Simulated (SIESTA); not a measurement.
## TiNCl under changes of volume

One of the cells (16.681 Å³/atom); the others are scaled copies at fixed shape and fractional positions:

```
Ti Cl N
1.0
     3.25800    0.00000    0.00000
     0.00000    3.93700    0.00000
     0.00000    0.00000    7.80300
Ti Cl N
2 2 2
Direct
  0.50000 0.00000 0.90000
  0.00000 0.50000 0.10000
  0.00000 0.00000 0.67000
  0.50000 0.50000 0.33000
  0.00000 0.00000 0.05000
  0.50000 0.50000 0.95000
```

| Quantity | Value |
| --- | --- |
| Program | SIESTA 5.4.2 |
| Functional | PBEsol |
| Potentials or basis | PseudoDojo 0.4 standard (PBEsol files) |
| Basis | DZP (energy shift 0.003 Ry; two zetas on semicore shells) |
| Grid cutoff | 800 Ry |
| Energy shift | 0.003 Ry |
| k mesh | 6 × 5 × 3 |
| Occupations | fermi-dirac, width 0.05 eV |
| Spin | no spin polarisation |

| volume (Å³/atom) | energy over the lowest point (meV/atom) | pressure (GPa) | gap on the mesh (eV) | largest force (eV/Å) |
| --- | --- | --- | --- | --- |
| 15.680 | ? | ? | ? | ? |
| 16.014 | 11.83 | 5.8 | 0.47 | 0.716 |
| 16.348 | 2.95 | 2.8 | 0.49 | 0.492 |
| 16.681 | 0.00 | 0.1 | 0.50 | 0.453 |
| 17.015 | 2.38 | -2.3 | 0.52 | 0.586 |
| 17.348 | 9.62 | -4.6 | 0.53 | 0.708 |
| 17.682 | 21.21 | -6.5 | 0.54 | 0.817 |

Q: What does the run at 15.680 Å³/atom give?

A: Energy over the lowest point 27.33 meV/atom; pressure 9.1 GPa; gap on the mesh 0.45 eV; largest force 0.959 eV/Å.

Worked out: A Birch-Murnaghan fit of order 3 (a polynomial in V^(-2/3)) to the other rows has its minimum at 16.69 Å³/atom with B0 = V·E''(V) = 128 GPa and B' = 4.1 at fixed shape and positions, which overstates the stiffness. It gives 27.29 meV/atom at 15.680 Å³/atom, against the run's 27.33, and -dE/dV = 9.1 GPa, against 9.1. A straight line through the other rows of the gap, of slope 0.708 eV per unit of ln V (its deformation potential), extrapolates to 0.46 eV, against the run's 0.45.

Energies are extrapolated to zero smearing.

Caveats: an odd mesh through Γ misses points on the zone boundary, where band edges often lie; the basis of atomic orbitals isn't converged, which shifts pressures, moduli and gaps.

Time and hardware: 7 timed runs behind this (PBEsol single point; inputs of 6 atoms) took 1.7 to 1.9 min of wall time each (median 1.8 min), on one thread of Arm Neoverse V1. Launch command of the longest: `siesta TiNCl.fdf > TiNCl.out 2>&1`. The hosts were shared, so the times are rough.
